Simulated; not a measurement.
# TlF: the cost of one run

Computed with an electronic-structure code (DFT PBE, scalar-relativistic, unless a step's input says otherwise).

### 1 The structure to begin with

The structure is tetragonal, space group I4/mmm (No. 139). The conventional cell has a = 3.771 Å, b = 3.771 Å, c = 6.115 Å, α = 90.00°, β = 90.00°, γ = 90.00°. Tl (site symmetry 4/mmm) is surrounded by 6 F at 2.67 to 3.06 Å. Around F (site symmetry 4/mmm) lie 6 Tl at 2.67 to 3.06 Å.

As a file:

```
CELL_PARAMETERS angstrom
-1.88550 1.88550 3.05750
1.88550 -1.88550 3.05750
1.88550 1.88550 -3.05750
ATOMIC_POSITIONS crystal
Tl 0.00000 0.00000 0.00000
F 0.50000 0.50000 0.00000
```

The cell is a deposited one (Crystallography Open Database entry 1542071); the temperature and pressure of the measurement aren't taken into account, and nothing was relaxed.

Atoms are numbered in the order of the input: Tl1, F2.

### 2 Volume × 0.9405, LAPW

File input.yaml:

```yaml
crystal:
  lattice:
    - [-1.8473370339, 1.8473370339, 2.9956154766]
    - [1.8473370339, -1.8473370339, 2.9956154766]
    - [1.8473370339, 1.8473370339, -2.9956154766]
  atoms:
    - { symbol: Tl, position: [0.0, 0.0, 0.0] }
    - { symbol: F, position: [0.5, 0.5, 0.0] }
kpoints:
  mp_grid: { grid: [10, 10, 10] }
scf:
  occupations: { method: fermi_dirac, width: 0.02 }
hamiltonian:
  xc: pbe
  pseudopotentials: { kind: all_electron, lapw: { basis_error: 0.00025 } }
output:
  forces: true
  stress: true
  eigenvalues: true
```

On the command line:

```console
$ dft run input.yaml --threads 1 --pin off --max-ram 2048MiB --backend cpu --events-out ev --progress --plain --runs-dir out
```

**Question.** How long does this run take on 1 thread of Intel Xeon 6975P-C (Granite Rapids), shared host?

About 19 s.
